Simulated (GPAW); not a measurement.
# Te2Pt (Moncheite) (P-3m1) in GPAW: a series of runs

The runs below take Te2Pt (Moncheite) through phonons, with PBEsol.

All numbers are computed with GPAW 26.7.0; they aren't measurements. Logs are shortened: lines on timing, memory, paths and dates and some standing lists are left out, and cuts for length are marked. The log counts tension as positive stress, the text compression.

## Step 1: Starting point

The structure is trigonal, space group P-3m1 (No. 164). Conventional cell: a = 4.010 Å, b = 4.010 Å, c = 5.201 Å, α = 90.00°, β = 90.00°, γ = 120.00°. Pt (site symmetry -3m) has 6 Te at 2.66 Å as nearest neighbours. Around Te (site symmetry 3m) lie 3 Pt at 2.66 Å.

## Step 2: Phonons, PBEsol

Contents of run.py:

```python
import json
import numpy as np
from ase import Atoms
from ase.constraints import FixSymmetry
from ase.io import read, write
from ase.optimize import BFGS
from phonopy import Phonopy
from phonopy.structure.atoms import PhonopyAtoms
from gpaw import GPAW, PW, setup_paths

setup_paths.insert(0, '.')

atoms = read('Te2Pt.xyz')

calc = GPAW(mode=PW(510),
            xc='PBEsol',
            kpts={'size': (7, 7, 5), 'gamma': True},
            occupations={'name': 'fermi-dirac', 'width': 0.05},
            nbands=26,
            convergence={'density': 1e-06, 'eigenstates': 1e-09},
            maxiter=150,
            txt='gpaw.txt')
atoms.calc = calc
atoms.set_constraint(FixSymmetry(atoms))
BFGS(atoms, trajectory='relax.traj', logfile='-').run(fmax=0.005, steps=40)
atoms.set_constraint()
energy = atoms.get_potential_energy()
forces = atoms.get_forces()
stress = atoms.get_stress()
calc.write('gs.gpw')
write('result.traj', atoms)
print('Cell:', atoms.cell.cellpar().round(4))
print(atoms.get_scaled_positions().round(5))

def force_constants(scale):
    unit = PhonopyAtoms(symbols=atoms.get_chemical_symbols(), cell=atoms.cell[:] * scale**(1 / 3),
                        scaled_positions=atoms.get_scaled_positions())
    ph = Phonopy(unit, supercell_matrix=np.diag([1, 1, 1]), primitive_matrix=np.eye(3), symprec=1e-4)
    ph.generate_displacements(distance=0.03)
    forces = []
    for i, sc in enumerate(ph.supercells_with_displacements):
        a = Atoms(sc.symbols, cell=sc.cell, scaled_positions=sc.scaled_positions, pbc=True)
        c = GPAW(mode=PW(510),
                 xc='PBEsol',
                 kpts={'size': (7, 7, 5), 'gamma': True},
                 occupations={'name': 'fermi-dirac', 'width': 0.05},
                 nbands=26,
                 convergence={'density': 1e-06, 'eigenstates': 1e-09},
                 maxiter=150,
                 txt=f'disp-{scale:.3f}-{i:02d}.txt')
        a.calc = c
        f = a.get_forces()
        forces.append(f - f.mean(axis=0))
        print(f'displacement {i}: drift', f.mean(axis=0).round(5), flush=True)
    ph.forces = forces
    ph.produce_force_constants()
    ph.symmetrize_force_constants()
    return ph

qpoints = [[0.0, 0.0, 0.0]]
results = {}
for scale in [1.0]:
    ph = force_constants(scale)
    ph.run_qpoints(qpoints)
    nu = ph.qpoints.frequencies * 33.35641  # THz to cm^-1
    results[f'{scale:.3f}'] = nu.tolist()
    for qp, f in zip(qpoints, nu):
        print(scale, np.round(qp, 4), f.round(2))
json.dump(results, open('phonons.json', 'w'))
```

Contents of Te2Pt.xyz:

```xyz
3
Lattice="4.0100000000 0.0000000000 0.0000000000 -2.0050000000 3.4727618692 0.0000000000 0.0000000000 0.0000000000 5.2010000000" Properties=species:S:1:pos:R:3 pbc="T T T"
Pt     0.0000000000      0.0000000000      0.0000000000
Te     2.0050000002      1.1575872896      3.9007500000
Te    -0.0000000002      2.3151745796      1.3002500000
```

Potentials or basis: PAW data sets generated in the run's folder for this functional, pw.

Run with:

```console
$ gpaw-setup -f PBEsol Pt Te
$ OMP_NUM_THREADS=1 python run.py
```

gpaw.txt:

```text
__  _  _
 | _ |_)|_||  |
 |__||  | ||/\| - 26.7.0

Input parameters:
  mode=PW(ecut=510.0),
  convergence={'density': 1e-06, 'eigenstates': 1e-09},
  kpts=MonkhorstPack(size=(7, 7, 5), gamma=True),
  maxiter=150,
  nbands=26,
  occupations=Occupations(name='fermi-dirac', width=0.05),
  xc=XC(name='PBEsol')

Diagonalizing LCAO Hamiltonian
Converting LCAO to pw mode

             Te

         Te

       Pt

Atoms  # Å, Bohr magnetons
|   | symbol |        x |        y |        z |    initial magnetic moments |
|---|--------|----------|----------|----------|-----------------------------|
| 0 |     Pt | 0.000000 | 0.000000 | 0.000000 | ( 0.0000,  0.0000,  0.0000) |
| 1 |     Te | 2.005000 | 1.157587 | 3.900750 | ( 0.0000,  0.0000,  0.0000) |
| 2 |     Te | 0.000000 | 2.315175 | 1.300250 | ( 0.0000,  0.0000,  0.0000) |

Unit cell  # Å
| periodic |         x |        y |        z |  lengths |     angles |
|----------|-----------|----------|----------|----------|------------|
|      yes |  4.010000 | 0.000000 | 0.000000 | 4.010000 |  90.000000 |
|      yes | -2.005000 | 3.472762 | 0.000000 | 4.010000 |  90.000000 |
|      yes |  0.000000 | 0.000000 | 5.201000 | 5.201000 | 120.000000 |

Number of symmetries: 12
Symmetry operations  # r_c * U_cc + t_c -> r_c
|    | kind |            matrix            |
|----|------|------------------------------|
|  0 |  σ   |  1, 1, 0,  0,-1, 0,  0, 0, 1 |
|  1 |  S6  |  1, 1, 0, -1, 0, 0,  0, 0,-1 |
|  2 |  E   |  1, 0, 0,  0, 1, 0,  0, 0, 1 |
|  3 |  C2  |  1, 0, 0, -1,-1, 0,  0, 0,-1 |
|  4 |  C2  |  0, 1, 0,  1, 0, 0,  0, 0,-1 |
|  5 |  C3  |  0, 1, 0, -1,-1, 0,  0, 0, 1 |
|  6 |  S6  |  0,-1, 0,  1, 1, 0,  0, 0,-1 |
|  7 |  σ   |  0,-1, 0, -1, 0, 0,  0, 0, 1 |
|  8 |  σ   | -1, 0, 0,  1, 1, 0,  0, 0, 1 |
|  9 |  i   | -1, 0, 0,  0,-1, 0,  0, 0,-1 |
| 10 |  C3  | -1,-1, 0,  1, 0, 0,  0, 0, 1 |
| 11 |  C2  | -1,-1, 0,  0, 1, 0,  0, 0,-1 |

BZ-sampling:
  Number of BZ points: 245
  Number of IBZ points: 32

  Monkhorst-Pack size: [7, 7, 5]
  Monkhorst-Pack shift: [0, 0, 0]

K-points  # in reciprocal-cell coordinates
|     |                                coordinates |     weight |
|-----|--------------------------------------------|------------|
|   0 | (  0.00000000,   0.00000000,   0.00000000) | 0.00408163 |
|   1 | (  0.00000000,   0.00000000,   0.20000000) | 0.00816327 |
|   2 | (  0.00000000,   0.00000000,   0.40000000) | 0.00816327 |
|   3 | (  0.14285714,   0.00000000,  -0.40000000) | 0.02448980 |
|   4 | (  0.14285714,   0.00000000,  -0.20000000) | 0.02448980 |
|   5 | (  0.14285714,   0.00000000,   0.00000000) | 0.02448980 |
|   6 | (  0.14285714,   0.00000000,   0.20000000) | 0.02448980 |
|   7 | (  0.14285714,   0.00000000,   0.40000000) | 0.02448980 |
|   8 | (  0.28571429,  -0.14285714,   0.00000000) | 0.02448980 |
|   9 | (  0.28571429,  -0.14285714,   0.20000000) | 0.04897959 |
| ... |                                            |            |
|  31 | (  0.42857143,   0.42857143,   0.40000000) | 0.04897959 |

Plane wave coefficients: 1915
Cutoff: 510.0 eV

Spin-components: 1 (collinear spins)
Bands:           26
Projectors:      16
Spin-degeneracy: 2
Datatype:        complex128

Parallelization:
  kpt:    1
  domain: 1
  band:   1

Density:
  Valence electrons: 28.0
  Components: 1
  Grid points: [21 21 28]
  Charge: 0.0  # |e|

Potential:
  Grid points: [21 21 28]

species:
  Pt:
    name:    Platinum
    Z:       78.0
    valence: 16
    core:    62
    charge:  0.0  # [|e|]
    compensation charges:
      type: gauss
      rc: 0.41  # [Å]
      lmax: 2
    cutoffs:
      filter: 2.26  # [Å]
      core: 2.26  # [Å]
    projectors
    | kind |    occ | energy [eV] | rcut [Å] |
    |------|--------|-------------|----------|
    |   6s |  1.000 |      -5.666 |    1.307 |
    |   5p |  6.000 |     -56.073 |    1.371 |
    |   6p |  0.000 |      -0.783 |    1.371 |
    |   5d |  9.000 |      -6.179 |    1.307 |
    |    s |        |      21.545 |    1.307 |
    |    d |        |      21.032 |    1.307 |

    Using partial waves for Pt as LCAO basis

  Te:
    name:    Tellurium
    Z:       52.0
    valence: 6
    core:    46
    charge:  0.0  # [|e|]
    compensation charges:
      type: gauss
      rc: 0.36  # [Å]
      lmax: 2
    cutoffs:
      filter: 2.09  # [Å]
      core: 3.17  # [Å]
    projectors
    | kind |    occ | energy [eV] | rcut [Å] |
    |------|--------|-------------|----------|
    |   5s |  2.000 |     -15.132 |    1.180 |
    |   5p |  4.000 |      -5.970 |    1.196 |
    |    s |        |      12.080 |    1.180 |
    |    p |        |      21.241 |    1.196 |
    |    d |        |       0.000 |    1.238 |

    Using partial waves for Te as LCAO basis

Reference energy: -869659.408158  # eV

eigensolver:
  PPCG
  Converge bands: occupied
  niter=2

density mixing:
  MSR1-Mixer
  Pratt-step length: 0.05
  Maximum mixing coefficient: 0.75
  Old densities: 10
  SVD Regularization: 0.005
  Good broyden scale: 1.0
  Trust region scale: 1.0
  Backstep threshold: 4.0
  History deletion threshold: 6.0
  Fourier metric: weight=20.0, sigma=0.015

occupation numbers:
  Fermi-Dirac:
    width: 0.0500  # eV

poisson solver:
  ecut: 4080.0  # eV

xc functional:
  name: PBEsol with 2 nearest neighbor stencil

convergence criteria:
- Maximum integral of absolute [dens]ity change: 1e-06 electrons / valence electron
- Maximum integral of absolute [eigenst]ate change: 1e-09 eV^2 / valence electron
- Maximum [total energy] change in last 3 cyles: 0.0005 eV / valence electron
maximum number of iterations: 150

SCF iterations
|iter     | |      energy | eigst |  dens |
|---------|-|-------------|-------|-------|
|iter:   1| |  -16.259104 | +0.24 |       |
|iter:   2| |  -16.092529 | -1.90 | -1.15 |
|iter:   3| |  -15.741578 | -2.14 | -1.20 |
|iter:   4| |  -15.701465 | -3.17 | -1.57 |
|iter:   5| |  -15.694724 | -3.61 | -1.99 |
|iter:   6| |  -15.694491c| -4.53 | -2.61 |
|iter:   7| |  -15.694561c| -5.05 | -3.10 |
|iter:   8| |  -15.694563c| -6.31 | -3.81 |
|iter:   9| |  -15.694562c| -7.72 | -4.52 |
|iter:  10| |  -15.694561c| -8.32 | -4.88 |
|iter:  11| |  -15.694561c| -9.24c| -5.85 |
|iter:  12| |  -15.694561c| -9.98c| -6.79c|

Converged in 12 steps
Energy contributions relative to reference atoms: (reference = -869659.408158)

Energy contributions:
  Kinetic:          10.319276
  Coulomb:         -10.435790
  Zero:             -0.424098
  External:          0.000000
  Xc:              -15.147152
  Entropy:          -0.013594
  Spinorbit:         0.000000
  ----------------------------
  Free energy:     -15.701358
  Extrapolated:    -15.694561
[... 58 lines left out ...]
convergence criteria:
- Maximum integral of absolute [dens]ity change: 1e-06 electrons / valence electron
- Maximum integral of absolute [eigenst]ate change: 1e-09 eV^2 / valence electron
- Maximum [total energy] change in last 3 cyles: 0.0005 eV / valence electron
maximum number of iterations: 150

SCF iterations
|iter     | |      energy | eigst |  dens |
|---------|-|-------------|-------|-------|
|iter:   1| |  -15.705948c| -3.43 |       |
|iter:   2| |  -15.705878c| -5.84 | -3.00 |
|iter:   3| |  -15.705734c| -5.92 | -3.07 |
|iter:   4| |  -15.705751c| -5.77 | -3.32 |
|iter:   5| |  -15.705713c| -6.24 | -3.58 |
|iter:   6| |  -15.705711c| -7.15 | -3.94 |
|iter:   7| |  -15.705711c| -8.74 | -4.54 |
|iter:   8| |  -15.705711c| -9.22c| -4.89 |
|iter:   9| |  -15.705711c|-10.03c| -5.86 |
|iter:  10| |  -15.705711c|-10.91c| -6.37c|

Converged in 10 steps
Energy contributions relative to reference atoms: (reference = -869659.408158)

Energy contributions:
  Kinetic:           9.191481
  Coulomb:          -9.461857
  Zero:             -0.420503
  External:          0.000000
  Xc:              -15.007812
  Entropy:          -0.014041
  Spinorbit:         0.000000
  ----------------------------
  Free energy:     -15.712732
  Extrapolated:    -15.705711
[... 58 lines left out ...]
convergence criteria:
- Maximum integral of absolute [dens]ity change: 1e-06 electrons / valence electron
- Maximum integral of absolute [eigenst]ate change: 1e-09 eV^2 / valence electron
- Maximum [total energy] change in last 3 cyles: 0.0005 eV / valence electron
maximum number of iterations: 150

SCF iterations
|iter     | |      energy | eigst |  dens |
|---------|-|-------------|-------|-------|
|iter:   1| |  -15.735263 | -2.10 |       |
|iter:   2| |  -15.733898 | -4.47 | -2.32 |
|iter:   3| |  -15.731492c| -4.58 | -2.39 |
|iter:   4| |  -15.731380c| -4.46 | -2.63 |
|iter:   5| |  -15.731045c| -4.91 | -2.89 |
|iter:   6| |  -15.730988c| -5.76 | -3.24 |
|iter:   7| |  -15.730986c| -7.36 | -3.84 |
|iter:   8| |  -15.730986c| -7.85 | -4.20 |
|iter:   9| |  -15.730986c| -9.66c| -5.17 |
|iter:  10| |  -15.730986c| -9.70c| -5.67 |
|iter:  11| |  -15.730986c|-10.70c| -6.37c|
[... 38 lines left out ...]
|         19 |        14.687 |     0.000 |
|         20 |        18.086 |     0.000 |
|        ... |               |           |
|         25 |        18.899 |     0.000 |

No gap
No difference between direct/indirect transitions

Forces  # eV/Ang
|       x |       y |        z |
|---------|---------|----------|
| 0.00000 | 0.00000 |  0.00000 |  # Pt   0
| 0.00000 | 0.00000 | -0.05767 |  # Te   1
| 0.00000 | 0.00000 |  0.05767 |  # Te   2

             Te

         Te

       Pt

Atoms  # Å, Bohr magnetons
|   | symbol |        x |        y |        z |    initial magnetic moments |
|---|--------|----------|----------|----------|-----------------------------|
| 0 |     Pt | 0.000000 | 0.000000 | 0.000000 | ( 0.0000,  0.0000,  0.0000) |
| 1 |     Te | 2.005000 | 1.157587 | 3.841399 | ( 0.0000,  0.0000,  0.0000) |
| 2 |     Te | 0.000000 | 2.315175 | 1.359601 | ( 0.0000,  0.0000,  0.0000) |
[... 8 lines left out ...]
convergence criteria:
- Maximum integral of absolute [dens]ity change: 1e-06 electrons / valence electron
- Maximum integral of absolute [eigenst]ate change: 1e-09 eV^2 / valence electron
- Maximum [total energy] change in last 3 cyles: 0.0005 eV / valence electron
maximum number of iterations: 150

SCF iterations
|iter     | |      energy | eigst |  dens |
|---------|-|-------------|-------|-------|
|iter:   1| |  -15.731370c| -3.96 |       |
|iter:   2| |  -15.731349c| -6.29 | -3.24 |
|iter:   3| |  -15.731316c| -6.41 | -3.31 |
|iter:   4| |  -15.731317c| -6.43 | -3.55 |
|iter:   5| |  -15.731316c| -6.87 | -3.82 |
|iter:   6| |  -15.731314c| -7.63 | -4.16 |
|iter:   7| |  -15.731314c| -9.26c| -4.78 |
|iter:   8| |  -15.731314c| -9.76c| -5.13 |
|iter:   9| |  -15.731314c|-10.58c| -6.12c|

Converged in 9 steps
Energy contributions relative to reference atoms: (reference = -869659.408158)
[... 43 lines left out ...]
Forces  # eV/Ang
|        x |        y |        z |
|----------|----------|----------|
|  0.00000 |  0.00000 |  0.00000 |  # Pt   0
|  0.00000 | -0.00000 | -0.00440 |  # Te   1
| -0.00000 |  0.00000 |  0.00440 |  # Te   2

Stress tensor  # eV/Ang^3
|         x |         y |         z |
|-----------|-----------|-----------|
| -0.004529 | -0.000000 |  0.000000 |
| -0.000000 | -0.004529 | -0.000000 |
|  0.000000 | -0.000000 |  0.001947 |

# Writing to gs.gpw (mode='')
```

It took 7.5 min on 1 thread of Intel Xeon Platinum 8488C (Sapphire Rapids), shared host; peak memory 0.71 GiB.

What came out:

| Property | Result |
| --- | --- |
| Free energy | -15.7393 eV |
| Pressure after relaxing | 0.4 GPa |
| Largest force after relaxing | 0.004 eV/Å |
| Band gap on the k mesh | none (metal or under the smearing width) |
| Highest phonon frequency at Γ | 171 cm⁻¹ |

Forces in eV/Å, atoms in the order of the input:
```
Pt   0.000  0.000  0.000
Te   0.000  0.000 -0.004
Te   0.000  0.000  0.004
```

Final structure:
```
Pt Te
1.0
     4.01000    0.00000    0.00000
    -2.00500    3.47276    0.00000
     0.00000    0.00000    5.20100
Pt Te
1 2
Direct
  0.00000 0.00000 0.00000
  0.66667 0.33333 0.73859
  0.33333 0.66667 0.26141
```

Levels at points of the mesh, in eV from the Fermi level:
```tsv
k point	band 10	band 11	band 12	band 13	band 14	band 15	band 16	band 17	band 18	band 19
(0.00, 0.00, 0.00)	-3.79	-2.71	-0.43	-0.43	1.00	1.00	1.58	2.65	4.36	6.01
```

Phonon frequencies in cm⁻¹ (negative: imaginary):
```
              q point                    frequencies
(0.000, 0.000, 0.000)  0 0 0 102 102 147 162 171 171
```

Caveat: the cutoff is short for stress and forces, so pressures can be off by a GPa or more.

(Continued in part 2 of 2.)
